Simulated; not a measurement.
CrB2 under changes of volume

One of the cells (7.817 Å³/atom); the others are scaled copies at fixed shape and fractional positions:

```xyz
3
Lattice="2.9700 0.0000 0.0000 -1.4850 2.5721 0.0000 0.0000 0.0000 3.0700" Properties=species:S:1:pos:R:3 pbc="T T T"
Cr    0.0000    0.0000    0.0000
B     1.4850    0.8574    1.5350
B     0.0000    1.7147    1.5350
```

- Program: an electronic-structure code
- Functional: LDA
- Potentials or basis: built-in PAW
- Cutoff: 420 eV (not typed: the program's choice for these potentials)
- k mesh: 10 × 10 × 9
- Occupations: fermi-dirac, width 0.05 eV
- Spin: collinear spin, ferromagnetic start
- Starting moments: [3.0, 0.0, 0.0] μB

```tsv
volume (Å³/atom)	energy over the lowest point (meV/atom)	pressure (GPa)	moment (μB per cell)
7.348	0.00	-4.4	0.52
7.505	7.41	-10.3	0.58
7.661	20.27	-15.5	0.68
7.817	37.36	-19.8	0.85
7.974	58.49	-23.7	0.99
8.130	83.07	-27.0	1.14
8.286	?	?	?
```

Problem. What does the run at 8.286 Å³/atom give?

Solution. Energy over the lowest point 110.87 meV/atom; pressure -30.2 GPa; moment 1.24 μB per cell.

Worked out: A Birch-Murnaghan fit of order 3 (a polynomial in V^(-2/3)) to the other rows has its minimum at 7.23 Å³/atom, just outside them, with B0 = V·E''(V) = 313 GPa and B' = 5.4 at fixed shape and positions, which overstates the stiffness. It gives 110.46 meV/atom at 8.286 Å³/atom, against the run's 110.87, and -dE/dV = -29.5 GPa, against -30.2. A parabola through the other rows of the moment, of slope 1.31 μB per Å³/atom there, extrapolates to 1.34 μB, against the run's 1.24.

Energies are extrapolated to zero smearing.

Caveats: a cell with one magnetic atom can't hold antiferromagnetic order, which such compounds often take; the PAW data sets come from PBE, with cores solved anew for the run's functional, which leaves a small shift of forces and pressure.

Timing: 7 timed runs behind this (LDA single point; inputs of 3 atoms) needed 2.8 to 3.7 s of wall time each (median 3 s), on 2 threads of Arm Neoverse V2. Launch command: `dft run input.yaml --threads 2 --pin off --max-ram 5632MiB --backend cpu --events-out ev --progress --plain --runs-dir out`. The hosts were shared, and the program was a development build.
